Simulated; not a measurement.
# GaS: band edges up the ladder

Aim: the gap, band edges and levels at named points of GaS.

Computed with an electronic-structure code (DFT PBE+D3(BJ), scalar-relativistic, plane waves, PAW, unless a step's input says otherwise).

That is the level of the relaxation; later steps name their own.

1 further run of the same task is left out (set aside as unsound or not needed).

**Measured values to compare with.**

“Vapor-liquid-solid growth of highly-mismatched semiconductor nanowires with high-fidelity van der Waals layer stacking”, 2022, arxiv:2211.03366 quotes, for a bulk crystal of GaS at 77 K: band gap 2.59 eV (indirect).

How close the calculation comes is told below.

**1. Starting point**

The structure is hexagonal, space group P6_3/mmc (No. 194). Conventional cell: a = 3.590 Å, b = 3.590 Å, c = 15.450 Å, α = 90.00°, β = 90.00°, γ = 120.00°. Around Ga (site symmetry 3m) lie 3 S at 2.34 Å and 1 Ga at 2.45 Å. S (site symmetry 3m) is surrounded by 3 Ga at 2.34 Å.

Structure file:

```
Ga S
1.0
     3.59008    0.00000    0.00000
    -1.79504    3.10910    0.00000
     0.00000    0.00000   15.45028
Ga S
4 4
Direct
  0.33333 0.66667 0.17078
  0.66667 0.33333 0.67078
  0.33333 0.66667 0.32922
  0.66667 0.33333 0.82922
  0.33333 0.66667 0.60034
  0.66667 0.33333 0.10034
  0.33333 0.66667 0.89966
  0.66667 0.33333 0.39966
```

This cell was relaxed beforehand with the same method: volume 21.56 Å³/atom, gap on the mesh 1.57 eV.

**2. Band edges over the whole zone**

input.yaml

```yaml
crystal:
  lattice:
    - [3.5900774645, 0.0, 0.0]
    - [-1.7950387323, 3.1090982859, 0.0]
    - [0.0, 0.0, 15.4502755213]
  atoms:
    - { symbol: Ga, position: [0.3333333333, 0.6666666667, 0.1707810935] }
    - { symbol: Ga, position: [0.6666666667, 0.3333333333, 0.6707810935] }
    - { symbol: Ga, position: [0.3333333333, 0.6666666667, 0.3292189065] }
    - { symbol: Ga, position: [0.6666666667, 0.3333333333, 0.8292189065] }
    - { symbol: S, position: [0.3333333333, 0.6666666667, 0.6003449037] }
    - { symbol: S, position: [0.6666666667, 0.3333333333, 0.1003449037] }
    - { symbol: S, position: [0.3333333333, 0.6666666667, 0.8996550963] }
    - { symbol: S, position: [0.6666666667, 0.3333333333, 0.3996550963] }
basis:
  ecutwfc: 420
kpoints:
  mp_grid: { grid: [9, 9, 2] }
  band_path: { path: [VBM, CBM], npoints: 2 }
hamiltonian:
  xc: pbe
  dispersion: d3bj
scf:
  occupations: { method: gaussian, width: 0.02 }
output:
  forces: true
  stress: true
  eigenvalues: true
```

On the command line:

```bash
$ dft run input.yaml --threads 4 --pin off --max-ram 10240MiB --backend cpu --events-out ev --progress --plain --runs-dir out
```

Output, cut to the lines that bear on the results:

```text
Warning: RAYON_NUM_THREADS=4 ignored (pool sized by the plan → 4); use --threads N
[...]
Pseudopotentials: kind: paw
Pseudopotential: Ga, paw, valence charge 13, recommended cutoff 420 eV (normal), Ga.paw
Pseudopotential: S, paw, valence charge 6, recommended cutoff 420 eV (normal), S.paw
Functional definition: PBE
[...]
Crystal: 8 atoms, lattice volume = 172.454 Å³
Basis set: ecut = 420 eV, 3345 PW (Γ), exchange–correlation on 48×48×216 points (8 copies of the dense FFT grid, shifted against one another)
Bands: 46, of which v1, the nominal top of the filled ones, is band 38 counted from 1 (37 counted from 0)
Symmetry: 24 space group operations
Space group: P63/mmc (ITA 194), of the structure as read, at distance tolerance 5.6e-5 Å
k-points: 24 of 162
[...]
SCF iter   1: F=—  HF=-18747.659002 eV  |F-HF|=—  |Δ(HF+E_count)|=         —  Δρ=1.30e-3  dr2=2.34e-3  ethr=1.77e-3  ⟨swp⟩=7.2  Hψ=4389  notcnv=0  defer=1
[...]
SCF iter   7: F=-18747.658965 eV  HF=-18747.658965 eV  |F-HF|=1.10e-9  |Δ(HF+E_count)|=   1.44e-7  Δρ=2.56e-6  dr2=1.97e-8  ethr=1.32e-10  ⟨swp⟩=8.2  Hψ=4649  notcnv=0
[...]
NSCF: frozen V_eff on 28 k-points
NSCF: frozen V_eff on 28 k-points
NSCF: frozen V_eff on 28 k-points
NSCF: frozen V_eff on 24 k-points
NSCF: frozen V_eff on 11 k-points
NSCF: frozen V_eff on 8 k-points
NSCF: frozen V_eff on 8 k-points
NSCF: frozen V_eff on 8 k-points
NSCF: frozen V_eff on 5 k-points
NSCF: frozen V_eff on 3 k-points
SCF converged after 7 iterations
Free energy (F): -18747.658965 eV
[...]
E sigma→0 (E₀):  -18747.658965 eV
Fermi energy:    7.133428 eV
[...]
--- Forces (eV/Å), atoms counted from 1 ---
  atom   1  Ga    -0.00000000    -0.00000000    -0.00063150
  atom   2  Ga     0.00000000     0.00000000    -0.00063150
  atom   3  Ga    -0.00000000    -0.00000000     0.00063150
  atom   4  Ga     0.00000000     0.00000000     0.00063150
  atom   5  S     -0.00000000    -0.00000000    -0.00003905
  atom   6  S      0.00000000     0.00000000    -0.00003905
  atom   7  S     -0.00000000    -0.00000000     0.00003905
  atom   8  S      0.00000000     0.00000000     0.00003905
[...]
--- Stress (GPa, compression-positive) ---
        0.014006      -0.000000       0.000000
       -0.000000       0.014006       0.000000
        0.000000       0.000000      -0.002446
  P = ⅓ Tr σ = 0.0085 GPa (0.085 kbar)
--- Band table (eV; the first three rows and the last of 24) ---
[...]
```

Run time: 8.5 s. Hardware: 4 threads of Arm Neoverse V2, shared host; peak memory 0.58 GiB.

**3. The run at PBE+D3(BJ) on the hybrid's mesh**

Edit input.yaml of step 2 so:

```diff
@@ -17,4 +17,13 @@
 kpoints:
-  mp_grid: { grid: [9, 9, 2] }
-  band_path: { path: [VBM, CBM], npoints: 2 }
+  mp_grid: { grid: [6, 6, 1] }
+  band_path:
+    path:
+      - [0.0, 0.0, 0.0]
+      - [0.5, 0.0, 0.0]
+      - [0.3333333333, 0.3333333333, 0.0]
+      - [0.0, 0.0, 0.5]
+      - [0.5, 0.0, 0.5]
+      - [0.3333333333, 0.3333333333, 0.5]
+      - [0.0, 0.5, 0.0]
+    npoints: 1
 hamiltonian:
@@ -24,2 +33,3 @@
   occupations: { method: gaussian, width: 0.02 }
+  n_extra_bands: 7
 output:
```

On the command line:

```bash
$ dft run input.yaml --threads 4 --pin off --max-ram 10240MiB --backend cpu --events-out ev --progress --plain --runs-dir out
```

Output:

```text
Warning: RAYON_NUM_THREADS=4 ignored (pool sized by the plan → 4); use --threads N
scf.n_extra_bands = 7 over 38 filled bands (N_el = 76.0): the run solves 45 bands
Engine: dft, aarch64-unknown-linux-gnu
[... 4 set-up lines as earlier in the session ...]
  parameter kappa = 0.804
  parameter beta = 0.06672455060314922
  exchange = pbe_x(kappa = kappa, mu = beta*pi^2/3)
  correlation = pbe_c(beta = beta)
Crystal: 8 atoms, lattice volume = 172.454 Å³
Basis set: ecut = 420 eV, 3345 PW (Γ), exchange–correlation on 48×48×216 points (8 copies of the dense FFT grid, shifted against one another)
Bands: 45, of which v1, the nominal top of the filled ones, is band 38 counted from 1 (37 counted from 0)
[... 2 set-up lines as earlier in the session ...]
k-points: 7 of 36
Non-local potential: Ga, projectors of the file, l = 0: 2, l = 1: 2, l = 2: 3, l = 3: 1
Non-local potential: S, projectors of the file, l = 0: 2, l = 1: 2, l = 2: 2
PAW form: soft (Blöchl's): semilocal exchange-correlation on the pseudo side does not see the compensation charge
PAW one-centre angular grid: Ga, 590 points (default); XC on 64 Gauss nodes
PAW one-centre angular grid: S, 110 points (default); XC on 64 Gauss nodes
Initial density: superposition of atomic densities (neutral atoms: chi_scale 0, normalization atom), corrected by the library's trained network
Initial wavefunctions: pseudopotential atomic-orbital guess
Functional: x = pbe(κ = 0.804, μ = 0.2195149727645171), c = pbe(β = 0.06672455060314922)
SCF iter   1: F=—  HF=-18747.630381 eV  |F-HF|=—  |Δ(HF+E_count)|=         —  Δρ=1.18e-3  dr2=1.73e-3  ethr=1.77e-3  ⟨swp⟩=7.0  Hψ=1198  notcnv=0
preconditioner: auto → Resta (q_TF=auto, 2.380 Å⁻¹)  ε∞=4.1  [insulator: Δε(μ)=1.551 eV  Ē_g=13.965 eV  σ=0.020 eV  W_gap=1.00  n_scr=52 (ndim 8)  ℏωp=24.7 eV  f_vac=0.035  D(μ)=0.00/eV (n_scr^D=0)  ε∞_Penn≈4.1]
SCF iter   2: F=—  HF=-18747.630778 eV  |F-HF|=—  |Δ(HF+E_count)|=   3.98e-4  Δρ=6.50e-4  dr2=5.08e-4  ethr=2.27e-6  ⟨swp⟩=2.1  Hψ=654  notcnv=0  defer=10
SCF iter   3: F=—  HF=-18747.631222 eV  |F-HF|=—  |Δ(HF+E_count)|=   4.44e-4  Δρ=1.97e-4  dr2=3.66e-5  ethr=6.68e-7  ⟨swp⟩=2.0  Hψ=560  notcnv=0  defer=10
SCF iter   4: F=—  HF=-18747.631319 eV  |F-HF|=—  |Δ(HF+E_count)|=   9.70e-5  Δρ=6.74e-5  dr2=7.02e-6  ethr=4.82e-8  ⟨swp⟩=2.0  Hψ=560  notcnv=0  defer=10
SCF iter   5: F=—  HF=-18747.631324 eV  |F-HF|=—  |Δ(HF+E_count)|=   5.14e-6  Δρ=2.23e-5  dr2=1.44e-6  ethr=9.24e-9  ⟨swp⟩=2.7  Hψ=520  notcnv=0  defer=10
SCF iter   6: F=—  HF=-18747.631326 eV  |F-HF|=—  |Δ(HF+E_count)|=   1.38e-6  Δρ=8.32e-6  dr2=1.94e-7  ethr=1.90e-9  ⟨swp⟩=2.0  Hψ=402  notcnv=0  defer=10
SCF iter   7: F=-18747.631326 eV  HF=-18747.631326 eV  |F-HF|=1.13e-8  |Δ(HF+E_count)|=   2.97e-7  Δρ=3.30e-6  dr2=3.05e-8  ethr=1.32e-10  ⟨swp⟩=8.4  Hψ=1276  notcnv=0
SCF 1 converged in 7 iterations: F = -18747.631326 eV  dr2 = 3.05e-8
NSCF: frozen V_eff on 7 k-points
SCF converged after 7 iterations
Free energy (F): -18747.631326 eV
Harris-Foulkes:  -18747.631326 eV  (|F-HF|=1.13e-8)
Internal energy: -18747.631326 eV  (E = F + TS)
E sigma→0 (E₀):  -18747.631326 eV
Fermi energy:    7.130185 eV
--- Per-component energies (eV) ---
  E_band       = -315.363824
  E_kinetic    = 888.969275
  E_local      = -10024.282958  (includes V_loc(G=0)·N_el)
  E_nonlocal   = 1815.278097
  E_hartree    = 4626.509788
  E_xc         = -663.761085
  E_vxc        = -580.308605  (∫ρ·V_xc dr)
  E_paw        = -10358.591109  (= ΣΔE_a)
  E_vpaw       = -1668.033874  (= ΣTr[D̂ρ^β])
  E_aug_tail   = -0.000450  (compensation charges beyond the density's cutoff)
  E_ewald      = -5029.569171
  E_disp       = -2.183713  (pairwise vdW)
  E_smearing   = -0.000000  (= −TS)
  E_closure    = -0.000000  (closes the sum)
  Σ components = -18747.631326   (vs F -18747.631326, Δ=0.00e0)
--- Forces (eV/Å), atoms counted from 1 ---
  atom   1  Ga     0.00000000     0.00000000     0.00446075
  atom   2  Ga    -0.00000000     0.00000000     0.00446075
  atom   3  Ga     0.00000000    -0.00000000    -0.00446075
  atom   4  Ga    -0.00000000     0.00000000    -0.00446075
  atom   5  S     -0.00000000    -0.00000000     0.01401471
  atom   6  S      0.00000000     0.00000000     0.01401471
  atom   7  S     -0.00000000    -0.00000000    -0.01401471
  atom   8  S      0.00000000     0.00000000    -0.01401471
  max |Σ_I F_I| component: 2.31e-17 eV/Å
--- Stress (GPa, compression-positive) ---
        0.047299      -0.000000       0.000000
       -0.000000       0.047299       0.000000
        0.000000       0.000000       0.040665
  P = ⅓ Tr σ = 0.0451 GPa (0.451 kbar)
--- Band table (eV; the first three rows and the last of 7) ---
  k-point 0: bands = ["-8.6226", "-8.6194", "-8.4899", "-8.4899", "-8.4898", "-8.4898", "-8.4347", "-8.4347", "-8.4347", "-8.4347", "-8.4062", "-8.4062", "-8.4062", "-8.4062", "-8.3559", "-8.3350", "-8.2528", "-8.2528", "-8.2527", "-8.2527", "-7.8447", "-7.6490", "-7.5330", "-7.3266", "-0.6324", "-0.1828", "1.7451", "2.9120", "4.7302", "4.7302", "4.8258", "4.8258", "4.8385", "4.8385", "4.8993", "4.9377", "4.9377", "6.3523", "8.0043", "8.6932", "9.1870", "9.3980", "10.9430", "10.9430", "11.0561"]
  k-point 1: bands = ["-8.6562", "-8.6475", "-8.5605", "-8.5461", "-8.5414", "-8.5371", "-8.4818", "-8.4815", "-8.4183", "-8.4182", "-8.4145", "-8.4143", "-8.3988", "-8.3988", "-8.3080", "-8.3042", "-8.2548", "-8.2547", "-8.2096", "-8.2095", "-7.4736", "-7.2949", "-7.2200", "-7.0208", "-0.4028", "-0.0695", "1.8989", "2.3614", "3.1667", "3.3363", "3.3882", "4.0408", "4.3214", "4.4568", "4.4578", "4.6021", "5.2731", "6.1283", "9.0986", "9.3629", "9.4187", "9.6991", "10.8583", "11.0693", "11.3767"]
  k-point 2: bands = ["-8.7388", "-8.7300", "-8.6651", "-8.6546", "-8.5481", "-8.5465", "-8.4740", "-8.4737", "-8.4299", "-8.4296", "-8.3853", "-8.3852", "-8.3749", "-8.3749", "-8.3121", "-8.3108", "-8.2587", "-8.2585", "-8.1508", "-8.1508", "-6.6504", "-6.5009", "-6.4694", "-6.3061", "-0.5134", "-0.4167", "0.5321", "0.7389", "1.8266", "2.4554", "2.9402", "3.6753", "3.8311", "3.8640", "4.0238", "4.0359", "5.1286", "5.2261", "8.1525", "8.6418", "8.6950", "9.0329", "10.5349", "10.8245", "11.0716"]
  k-point 6: bands = ["-8.7650", "-8.7650", "-8.7004", "-8.7004", "-8.5412", "-8.5412", "-8.4939", "-8.4934", "-8.4119", "-8.4119", "-8.3860", "-8.3859", "-8.3781", "-8.3780", "-8.2894", "-8.2887", "-8.2828", "-8.2828", "-8.1261", "-8.1261", "-5.7735", "-5.7735", "-5.6724", "-5.6724", "-0.9537", "-0.9537", "-0.0844", "-0.0844", "1.3754", "1.5665", "1.7451", "1.9835", "3.3112", "3.3112", "4.0076", "4.0076", "4.3510", "4.3510", "8.0971", "8.6212", "9.5762", "9.5762", "10.5788", "10.5788", "10.8109"]
```

Run time: 1.3 s. Hardware: 4 threads of Arm Neoverse V2, shared host; peak memory 0.51 GiB.

Levels at named points, in eV from the top of the last band filled by count:

```tsv
point	band 36	band 37	band 38	band 39	band 40	band 41
Γ	-1.41	-1.41	0.00	1.65	2.34	2.83
M	-2.34	-2.23	-1.67	1.56	1.71	2.05
K	-2.34	-2.00	-2.00	1.74	2.27	3.22
A	-1.45	-0.72	-0.72	2.09	2.09	2.92
L	-2.56	-1.94	-1.94	1.77	1.77	2.06
H	-2.55	-1.86	-1.86	1.97	1.97	3.11
bottom*	-2.34	-2.23	-1.67	1.56	1.71	2.05
```

* Points where the relaxation's level has its edges, typed into the path; another level's edges can lie beside them.

(Part 1 of 2 ends here.)
